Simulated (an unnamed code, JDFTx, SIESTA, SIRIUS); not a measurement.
**PBEsol bulk modulus of 12 crystals in 5 set-ups**

The same calculation (PBEsol, Γ-centred k mesh with a spacing near 0.25 Å⁻¹, Fermi-Dirac smearing of 0.05 eV, no spin-orbit coupling) was run on each cell with:

- A: JDFTx, PseudoDojo-SR-PBEsol-0.4.1-standard with smoothed tails, cutoffs 490 to 1143 eV
- B: SIRIUS, all-electron FP-LAPW
- C: SIRIUS, PseudoDojo 0.4.1 PBEsol standard (scalar relativistic), cutoffs 490 to 1152 eV
- D: unnamed-code LAPW, all-electron LAPW, scalar-relativistic
- E: SIESTA, PseudoDojo 0.4 standard (PBEsol files), converted to PSML, in atomic orbitals (DZP)

Moduli come from Birch-Murnaghan fits over scaled cells with fixed shape and fractions, which off cubic symmetry can lie above the relaxed values. Not every cell is the stable form of its formula. Spin polarisation and spin-orbit coupling are off unless named.

| crystal | A (GPa) | B (GPa) | C (GPa) | D (GPa) | E (GPa) |
| --- | --- | --- | --- | --- | --- |
| KBr (Fm-3m) | 15.40 | 15.18 | 15.40 | 15.39 | 15.40 |
| KCl (Fm-3m) | 18.46 | 18.42 | 18.45 | 18.44 | 18.81 |
| P (Cmce, 4 atoms) | 76.14 | 76.35 | 76.14 | 76.39 | 73.33 |
| GaP (F-43m) | 84.64 | 85.24 | 84.64 | 84.93 | 84.89 |
| Si (Fd-3m) | 93.37 | 93.58 | 93.38 | 93.63 | 91.21 |
| MgO (Fm-3m) | 157.42 | 157.79 | 157.43 | 157.34 | 152.29 |
| YN (Fm-3m) | 170.96 | 170.64 | 170.97 | 170.94 | 167.87 |
| SiC (P6_3mc, 4 atoms) | 220.92 | 221.58 | 220.94 | 221.52 | 219.24 |
| MoSi2 (I4/mmm, 3 atoms) | 222.23 | 222.35 | 222.22 | 222.35 | 214.66 |
| ZrB2 (P6/mmm, 3 atoms) | 249.96 | 250.67 | 249.97 | 250.32 | 245.99 |
| RuSi (Pm-3m) | 278.30 | 279.59 | 278.32 | 278.55 | 270.93 |
| BN (F-43m) | 385.14 | 385.31 | 385.15 | 385.82 | 390.86 |

Against the mean of the all-electron results, the mean absolute deviation is A 0.26, C 0.25, E 2.10 %. The largest single deviation is -3.98 %, for P in E. The figures use the values as printed. The all-electron reference has errors of its own basis, so a deviation may be partly its. The functional is the same throughout, so these differences measure potentials, basis sets and numerical settings.

The moduli follow bond strength and the density of bonding electrons. In KCl and KBr, singly charged ions sit far apart and resist compression weakly, and the larger bromide ion makes KBr the softer. Doubly charged ions at shorter separation make MgO much stiffer. Among the tetrahedral solids, the modulus rises from GaP and Si through SiC to BN, as compact first-row atoms, with no p states in their cores, allow short, strong sp3 bonds. In RuSi, metal d states hybridised with silicon p states probably add directional stiffness to the metallic cohesion.

Phosphorus looks too stiff for a layered crystal, whose soft direction is normally the gap between layers. Scaling all axes together also forces the strong covalent bonds within the layers to shorten.

A and C are nearly indistinguishable, whereas E is lower than both all-electron results except for KBr, KCl and BN, probably because of its compact orbital basis. The order of MoSi2 and SiC even reverses in E, so such close rankings are not robust.

Wall times with 2 to 4 atoms in the input, where recorded: PBEsol equation of state in the unnamed code (12 runs), 25 s to 2.7 min each on 1 to 2 threads. They ran on various AMD EPYC, Arm Neoverse and Intel Xeon processors. The hosts were shared with other jobs. The unnamed code was a development build.
